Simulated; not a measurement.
The cell is SrClF (started from an entry of an open crystallographic database); cell and atoms were relaxed with r2SCAN. Space group P4/nmm (No. 129), tetragonal; conventional cell a = 4.124 Å, c = 6.982 Å, 19.79 Å³ an atom. Sr has 4 F at 2.49 Å and 5 Cl at 3.11 Å; Cl has 5 Sr at 3.11 Å and 4 F at 3.22 Å; F has 4 Sr at 2.49 Å and 4 Cl at 3.22 Å.

```cif
data_structure
_symmetry_space_group_name_H-M 'P 1'
_symmetry_Int_Tables_number 1
_cell_length_a 4.1242
_cell_length_b 4.1242
_cell_length_c 6.9816
_cell_angle_alpha 90.000
_cell_angle_beta 90.000
_cell_angle_gamma 90.000
_cell_volume 118.75
loop_
_atom_site_label
_atom_site_type_symbol
_atom_site_fract_x
_atom_site_fract_y
_atom_site_fract_z
_atom_site_occupancy
Sr1 Sr 0.50000 0.00000 0.20005 1
Sr2 Sr 0.00000 0.50000 0.79995 1
Cl1 Cl 0.50000 0.00000 0.64539 1
Cl2 Cl 0.00000 0.50000 0.35461 1
F1 F 0.00000 0.00000 0.00000 1
F2 F 0.50000 0.50000 0.00000 1
```

The questions ask for values computed with an electronic-structure code on this geometry. (Simulation; no magnetic order is allowed.)

Given (6×6×4 mesh): With r2SCAN the gap is 6.51 eV and direct, at Γ.

Problem. Estimate the gap with HSE06 on 4×4×2.

Solution. With HSE06 the gap is 7.36 eV and direct, at Γ. The gap differs by +0.85 eV from r2SCAN's.

Problem. How does the gap change from r2SCAN to PBE0 (4×4×2)?

Solution. PBE0 gives a direct gap of 8.11 eV at Γ. The gap differs by +1.60 eV from r2SCAN's.

Problem. Order these levels by the gap that they give, smallest first.
A. r2SCAN
B. DDH-PBE0
C. PBE
D. Hartree-Fock
E. PBE0
F. HSE06
G. LDA

Solution. G (5.64 eV), C (5.94 eV), A (6.51 eV), F (7.36 eV), E (8.11 eV), B (8.93 eV), D (14.84 eV).

Problem. What does G0W0@PBE with 354 empty bands, a screening cutoff of 120 eV and a 4×4×2 mesh give?

Solution. 8.55 eV (the shift on the mesh added to PBE's least gap). Over the mesh points the PBE gap of 5.94 eV becomes a quasiparticle gap of 8.55 eV (direct at Γ), a change of +2.61 eV. Renormalisation factors Z lie between 0.80 and 0.86. G0W0 here is at a finite number of bands, screening cutoff and k mesh, not at the basis limit.

Problem. What do these levels agree on?

Solution. r2SCAN covers 40 % of the step from PBE to HSE06. All these functionals give a gap of the same kind, direct.

The meshes of the hybrids are coarse, so their gaps aren't converged to the digits shown.

Timing: 6 of the runs behind this (inputs of 6 atoms) took 3.8 to 52 s of wall time each (median 14 s), on 2 threads (processor not recorded). Of these: LDA single point, 3.8 s; PBE band structure, 7.3 s; r2SCAN single point, 8.3 s; PBE relaxation, 21 s; r2SCAN relaxation, 30 s. Launch command: `dft run input.yaml --threads 2 --pin off --max-ram 29491MiB --backend cpu --events-out ev --progress --plain --runs-dir out`. This isn't a like-for-like benchmark. The program was a development build.
